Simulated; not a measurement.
## Sn under changes of volume

One of the cells (28.673 Å³/atom); the others are scaled copies at fixed shape and fractional positions:

```
CELL_PARAMETERS angstrom
-1.72654 1.77555 2.33834
1.72654 -1.77555 2.33834
1.72654 1.77555 -2.33834
ATOMIC_POSITIONS crystal
Sn 0.00000 0.00000 0.00000
```

This isn't the form of Sn at room conditions, which is tetragonal (white tin).

| Quantity | Value |
| --- | --- |
| Program | unnamed code |
| Functional | r2SCAN |
| Potentials or basis | all-electron LAPW, scalar-relativistic |
| Cutoff | 155 eV (chosen from the basis error) |
| Basis error allowed | 0.001 eV/atom |
| k mesh | 11 × 11 × 11 |
| Occupations | fermi-dirac, width 0.05 eV |
| Spin | no spin polarisation |

```csv
volume (Å³/atom),energy over the lowest point (meV/atom),pressure (GPa)
26.953,?,?
27.526,0.00,-0.3
28.100,2.73,-1.3
28.673,8.87,-2.2
29.247,18.06,-3.0
29.820,29.90,-3.7
30.394,44.16,-4.3
```

What does the run at 26.953 Å³/atom give?

Energy over the lowest point 1.13 meV/atom; pressure 0.9 GPa.

Worked out: A Birch-Murnaghan fit of order 3 (a polynomial in V^(-2/3)) to the other rows has its minimum at 27.40 Å³/atom, just outside them, with B0 = V·E''(V) = 53 GPa and B' = 4.7 at fixed shape and positions, which overstates the stiffness. It gives 1.12 meV/atom at 26.953 Å³/atom, against the run's 1.13, and -dE/dV = 0.9 GPa, against 0.9.

Energies are extrapolated to zero smearing.

Run times: 7 timed runs behind this (r2SCAN single point) took 14 to 16 s of wall time each (median 16 s), on one thread of Arm Neoverse V1. Launch command: `dft run input.yaml --threads 1 --pin off --max-ram 3072MiB --backend cpu --events-out ev --progress --plain --runs-dir out`. The hosts were shared, so the times are rough. The program was a development build.
